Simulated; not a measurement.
# CaPd₅: how the axes shrink under pressure

CaPd₅, P6/mmm, a = 5.260 Å, c = 4.381 Å. The structure is a COD entry; whether it is the stable form wasn't checked. The program: PBEsol, PAW, 420 eV, Γ-centred 12×12×8 mesh on 6 atoms, Gaussian smearing 0.10 eV; no spin polarisation. Cell and atoms are relaxed at each pressure, and no other structure is tried, so the rows at high pressure may lie past a change of phase. y = 100 ln(c/c0) with c0 = 4.3811 Å, so nearly a change in per cent. The pressures are the targets, met within 0.03 GPa.

| P (GPa) | y | 100 ln(a/a0) |
| --- | --- | --- |
| -1.0 | 0.19 | 0.28 |
| 0.0 | 0.00 | 0.00 |
| 1.0 | -0.18 | -0.27 |
| 4.0 | ? | ? |
| 12.0 | -1.78 | -2.76 |
| 25.0 | -3.26 | -4.93 |
| 50.0 | -5.40 | -7.97 |
| 90.0 | -7.91 | -11.31 |

Problem. Fit y = c1 P + c2 P² to the other rows, give the linear compressibility along c, and predict the missing y.

Solution. Least squares on the rows shown. y = −0.1412 P + 0.0005978 P². The linear compressibility along c is −c1/100 = 1.41 per TPa, against 2.16 along a from the same fit to the last column (its missing entry is -1.06): the crystal is softer along a at low pressure. The runs next to zero pressure give 1.84 and 2.75, so a parabola over the whole range misstates the start. With a term in P³ added, the coefficient of P becomes -0.1631, 15 % more, which shows how far this figure hangs on the form. At P = 4.0 the fit asked for gives -0.56. The run gave -0.65, so the fit is 0.09 too high, within the rms miss on the fitted rows (0.11).

The mesh isn't the same in all rows (12×12×8, 12×12×10).

Cost: 8 of the runs behind this (inputs of 6 atoms) took 32 s to 2.6 min of wall time each (median 37 s), on one thread of AMD EPYC 9R45 (Zen 5) or Arm Neoverse V1. Of these: PBEsol cell relaxation, 2.6 min. Launch command: `dft run input.yaml --threads 1 --pin off --max-ram 2560MiB --backend cpu --events-out ev --progress --plain --runs-dir out`. The hosts were shared, so the times are rough. The program was a development build.
